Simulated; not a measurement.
## BeCo: how the free axis answers a strain

BeCo, Pm-3m, a = 2.573 Å. The structure is a COD entry; whether it is the stable form wasn't checked. The program: r2SCAN, PAW, 500 eV, Γ-centred 20×20×20 mesh on 2 atoms, Gaussian smearing 0.10 eV; collinear spin, largest moment 0.5 μB. Series: biaxial strain in the a-b plane, c and atoms relaxed; x is the strain in per cent. y is the change of c in per cent of 2.573 Å.

| x (%) | y (%) |
| --- | --- |
| -2.0 | ? |
| -1.0 | 1.06 |
| 0.0 | 0.00 |
| 1.0 | -0.95 |
| 2.0 | -1.87 |

Fit y = c1 x + c2 x² to the other rows, say what c1 measures, and predict the missing y.

Least squares on the rows shown. y = −1.012 x + 0.04045 x². With no stress along c, c1 = −2C12/C11 = -1.012. At x = -2.0 the fit asked for gives 2.19 %. The run gave 2.21 %, so the fit is 0.02 % too low, within twice the rms miss on the fitted rows (0.01 %). The form still works here, 33 % of the fitted range beyond its end.

The state reached may not be the lowest one.

2 further runs of this set didn't finish or converge.

Wall time of the runs with 2 atoms in the input, where recorded: r2SCAN single point, 46 s on one thread of Arm Neoverse V1; r2SCAN cell relaxation (4 runs), 4.7 to 5.1 min each on one thread of Arm Neoverse V2. This isn't a like-for-like benchmark. The hosts were shared with other jobs. The program was a development build.
